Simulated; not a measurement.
A (111) slab of TaRu (Pm-3m (No. 221)), 11 planes, outer planes Ru (top) and Ru (bottom), with 11 atoms (Ta5Ru6) in a surface cell of A = 17.239 Å², as cut from the bulk:

```yaml
crystal:
  lattice:
    - [4.46165, 0.00000, 0.00000]
    - [-2.23083, 3.86390, 0.00000]
    - [0.00000, 0.00000, 24.10731]
  atoms:
    - { symbol: Ru, position: [0.66667, 0.33333, 0.31111] }
    - { symbol: Ta, position: [0.00000, 0.00000, 0.34889] }
    - { symbol: Ru, position: [0.33333, 0.66667, 0.38667] }
    - { symbol: Ta, position: [0.66667, 0.33333, 0.42444] }
    - { symbol: Ru, position: [0.00000, 0.00000, 0.46222] }
    - { symbol: Ta, position: [0.33333, 0.66667, 0.50000] }
    - { symbol: Ru, position: [0.66667, 0.33333, 0.53778] }
    - { symbol: Ta, position: [0.00000, 0.00000, 0.57556] }
    - { symbol: Ru, position: [0.33333, 0.66667, 0.61333] }
    - { symbol: Ta, position: [0.66667, 0.33333, 0.65111] }
    - { symbol: Ru, position: [0.00000, 0.00000, 0.68889] }
```

Method: DFT r2SCAN, scalar-relativistic, plane waves, PAW. Cutoff 500 eV; k points 9×9×1 on the computed 11-atom cell (Γ-centred); Gaussian smearing, width 0.10 eV; no spin polarisation. The cell repeats along c with a dipole correction in the vacuum.

The relaxed slab holds 5 formula units of TaRu and 1 further Ru. Against those formula units in the bulk and the further Ru in its standard state it lies 4.818 eV higher. The formation energy of TaRu from the standard states is -0.626 eV a formula unit (uncorrected, no zero-point or thermal terms).

(1) Over what range can the chemical potential of Ru vary, and what is the surface energy at both ends?

(2) How does its energy depend on growth conditions?

## Answers

(1) In contact with the bulk, μ(Ru) + μ(Ta) is fixed. With Δμ counted from the standard states, Δμ(Ru) ≤ 0 keeps elemental Ru from forming, and Δμ(Ta) ≤ 0 requires Δμ(Ru) ≥ ΔH = -0.626 eV. Other compounds of Ru and Ta can narrow this range. Then γ, the mean of both faces, = [4.818 eV − 1.00·Δμ(Ru)]/(2A). At the Ru-rich end (Δμ = 0): 4.818/(2 × 17.239) × 16.02 = 2.24 J/m². At the Ru-poor end: (4.818 + 0.626)/(2 × 17.239) × 16.02 = 2.53 J/m².

(2) It carries an excess of Ru, so its energy falls by 0.46 J/m² for each eV that μ(Ru) rises: Ru-rich conditions lower it; whether it appears depends on the other terminations.

The Ru-terminated surface is costly throughout the allowed range, and its energy changes only modestly, from 2.24 J/m² at the Ru-rich end to 2.53 J/m² at the Ru-poor end. The slope follows from stoichiometry, as the two faces share one excess Ru atom, while the narrow span reflects the moderate formation energy of the compound. The high cost itself probably comes from broken Ta–Ru d bonds: (111) is an open cut of the CsCl-type lattice, and an outermost Ru atom loses half of its unlike nearest neighbours. Although the planes alternate in composition, metallic screening prevents the build-up of a macroscopic field that such a stacking could cause in an ionic crystal.

Cubic TaRu is known as the high-temperature phase, which distorts martensitically on cooling. Part of the slab's relaxation may therefore release this bulk instability rather than heal the surface, which would make the surface energy referred to the cubic bulk too low; the total energy alone can't separate the two contributions.

Time and hardware: 6 of the runs behind this needed 8.1 s to 5.4 min of wall time each (median 30 s), on 1 to 4 threads of Arm Neoverse V2 or Intel Xeon Platinum 8488C (Sapphire Rapids), where recorded. Among them: r2SCAN single point (2 runs, 2 to 11 atoms), 12 to 43 s each on 2 threads; r2SCAN cell relaxation (2 atoms), 45 s on one thread; r2SCAN relaxation (11 atoms), 5.4 min on 2 threads. Launch command of the longest: `dft run input.yaml --threads 2 --pin off --max-ram 5120MiB --backend cpu --events-out ev --progress --plain --runs-dir out`. This isn't a like-for-like benchmark. Some hosts were shared with other jobs. The program was a development build.
